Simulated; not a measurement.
The calculation used an electronic-structure code, DFT PBE, scalar-relativistic, plane waves, PAW. All cells share a 420 eV cutoff and Γ-centred k meshes spaced at most about 0.3 Å⁻¹ (about 0.25 or finer for metals, 2π included). No spin polarisation.

Each guess is relaxed in cell and atoms at zero pressure, on a coarse mesh first where it starts far from rest and then on a converged one. The steps can't lower the symmetry of the start, but it can rise. Energies are static (0 K, no zero-point motion).

This guess for TaSi2 isn't its lowest structure:

```yaml
crystal:
  lattice:
    - [2.10682, 1.21638, 3.34297]
    - [-2.10682, 1.21638, 3.34297]
    - [0.00000, -2.43275, 3.34297]
  atoms:
    - { symbol: Ta, position: [0.50000, 0.50000, 0.50000] }
    - { symbol: Si, position: [0.25144, 0.25144, 0.25144] }
    - { symbol: Si, position: [0.74856, 0.74856, 0.74856] }
```

Task: Where does the relaxation end?

Result: R-3m at 17.1 Å³/atom → R-3m at 17.6 Å³/atom. Conventional cell: a = 4.528 Å, c = 8.923 Å. Around Ta lie 8 Si at 2.63–2.64 Å; Si has 4 Ta at 2.63–2.64 Å and 3 Si at 2.70 Å.

```cif
data_structure
_symmetry_space_group_name_H-M 'R-3m:H'
_symmetry_Int_Tables_number 166
_cell_length_a 4.5279
_cell_length_b 4.5279
_cell_length_c 8.9227
_cell_angle_alpha 90.000
_cell_angle_beta 90.000
_cell_angle_gamma 120.000
_cell_volume 158.43
loop_
_atom_site_label
_atom_site_type_symbol
_atom_site_symmetry_multiplicity
_atom_site_Wyckoff_symbol
_atom_site_fract_x
_atom_site_fract_y
_atom_site_fract_z
_atom_site_occupancy
Ta1 Ta 3 b 0.33333 0.66667 0.16667 1
Si1 Si 6 c 0.33333 0.66667 0.87179 1
```

Task: How far does this end lie above the lowest form of TaSi2 relaxed in the same way, and what is that form?

Result: It lies 0.84 eV/atom above the lowest of the 17 forms computed, a structure that the Crystallography Open Database (COD) lists. Space group P6_422 (No. 181), hexagonal, a = 4.806 Å, c = 6.597 Å. Around Ta lie 10 Si at 2.62–2.84 Å and 4 Ta at 3.26 Å; around Si lie 3 Si at 2.57–2.64 Å, 5 Ta at 2.62–2.84 Å, 2 Si at 2.84 Å, 2 Si at 3.18 Å and 2 Si at 3.34 Å. That form has 14.7 Å³/atom and no gap on its mesh, nor has the guess's end. Counting Si atoms around Ta (those within 1.25 times the shortest such distance or 1.15 times the sum of covalent radii, 1.27 where that leaves under three), the guess's end has Ta 8 and the lowest form has Ta 10.

These runs have no spin–orbit coupling, which can matter for Ta. Some types were kept out of the candidates beforehand, so the set may lack a known form.

The relaxed guess is a fluorite-type arrangement compressed along its threefold axis, well above the lowest form in energy and far less dense. The lowest form is the CrSi2 type, the known structure of TaSi2. The shortest Ta–Si distances are nearly equal in the two, so the penalty doesn't come from stretched Ta–Si bonds. More probably it reflects the open packing: the CrSi2 type surrounds Ta with 10 Si instead of 8, which gives the Ta 5d states more Si 3p partners. Si–Si contacts of 2.70 Å are too long for full covalent bonds and can offer little compensation.

Fluorite-type disilicides are familiar from cobalt and nickel, whose d shells are much fuller; a group 5 metal lacks the electrons to fill the same bonding states. The missing gap in the lowest form also fits electron count, since TaSi2 has fewer valence electrons than semiconducting CrSi2. Whether the guess's end is a true local minimum or a saddle point held by symmetry remains open.
